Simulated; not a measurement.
**Stress against strain in SnO2**

```
CELL_PARAMETERS angstrom
4.73735 0.00000 0.00000
0.00000 4.73735 0.00000
0.00000 0.00000 3.18640
ATOMIC_POSITIONS crystal
Sn 0.00000 0.00000 0.00000
Sn 0.50000 0.50000 0.50000
O 0.30562 0.30562 0.00000
O 0.19438 0.80562 0.50000
O 0.69438 0.69438 0.00000
O 0.80562 0.19438 0.50000
```

Atom numbers follow the list: Sn1, Sn2, O3, O4, O5, O6.

The cell comes from COD entry 2101853, which wasn't checked; take it as a given geometry.

Spin–orbit coupling is left out, though it moves levels of the heavy atoms by tenths of an eV or more.

Computed with an electronic-structure code, DFT, PBE, all-electron LAPW, scalar-relativistic.

Sampling and basis: a Γ-centred 4×4×6 k mesh, Fermi–Dirac smearing of 0.03 eV, basis error target 1 meV/atom, no spin polarisation.

The strain is applied along the Cartesian axes of the cell as listed (the other components stay zero). Fractional coordinates are held (clamped ions).

σ is the change of stress from the unstrained cell, whose pressure is 10.75 GPa (positive in compression); in σ tension is positive, so slopes are stress–strain coefficients at that pressure.

Only quantities that a quadratic follows smoothly over the whole series are listed; rougher ones are left out.

| εzz | σzz (GPa) | σxx (GPa) |
| --- | --- | --- |
| -0.0300 | -15.87 | -5.73 |
| -0.0200 | -10.18 | -3.70 |
| 0.0000 | 0.00 | 0.00 |
| 0.0100 | 4.53 | 1.68 |
| 0.0200 | 8.72 | 3.27 |
| 0.0300 | 12.58 | 4.76 |

Fit the series and read off the stiffness at zero strain.

Least-squares fits y = p0 + p1 x + p2 x² to the rows give σzz (GPa): p1 = 474, p2 = -1800; σxx (GPa): p1 = 175, p2 = -530. So C33 = 474 GPa and C13 = 175 GPa, for these axes.

One run, at εzz = -0.0100, is withheld. Predict its row.

The fits give -4.93, -1.80; the run gave -4.90, -1.79.

Timing: 7 timed runs behind this (inputs of 6 atoms) took 21 to 96 s of wall time each (median 27 s), on 2 threads of various Arm Neoverse and Intel Xeon processors. Launch command: `dft run input.yaml --threads 2 --pin off --max-ram 6144MiB --backend cpu --events-out ev --progress --plain --runs-dir out`. The hosts were shared, so the times are rough. The program was a development build.
